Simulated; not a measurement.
Input of a run:

input.yaml

```yaml
crystal:
  lattice:
    - [2.0284, 1.171097286, 6.924]
    - [-2.0284, 1.171097286, 6.924]
    - [0.0, -2.342194572, 6.924]
  atoms:
    - { symbol: Yb, position: [0.5, 0.5, 0.5], spin: 1.0 }
    - { symbol: Se, position: [0.75762, 0.75762, 0.75762] }
    - { symbol: Se, position: [0.24238, 0.24238, 0.24238] }
    - { symbol: Na, position: [0.0, 0.0, 0.0] }
hamiltonian:
  xc: pbe
  pseudopotentials: { kind: paw }
magnetization:
  spin_polarized: true
kpoints:
  mp_grid: { grid: [8, 8, 8] }
scf:
  occupations: { method: gaussian, width: 0.014 }
output:
  forces: true
  stress: true
  eigenvalues: true
  write_density: true
  write_potential: true
  elf: true
  volumetric_format: npy
```

Potentials or basis: built-in PAW.

Launch:

```bash
$ dft run input.yaml --threads 2 --pin off --max-ram 5632MiB --backend cpu --events-out ev --progress --plain --runs-dir out
```

(1) Predict the largest force.

(2) What does it give for the pressure?

(3) Estimate the absolute moment.

Answers

(1) 0.242 eV/Å.

(2) 2.1 GPa.

(3) 0.65 μB per cell.

Caveat: spin-orbit coupling is left out, which moves the levels of the heavy elements; without U or exact exchange the f levels are misplaced, which can close gaps and shift moments and volumes.
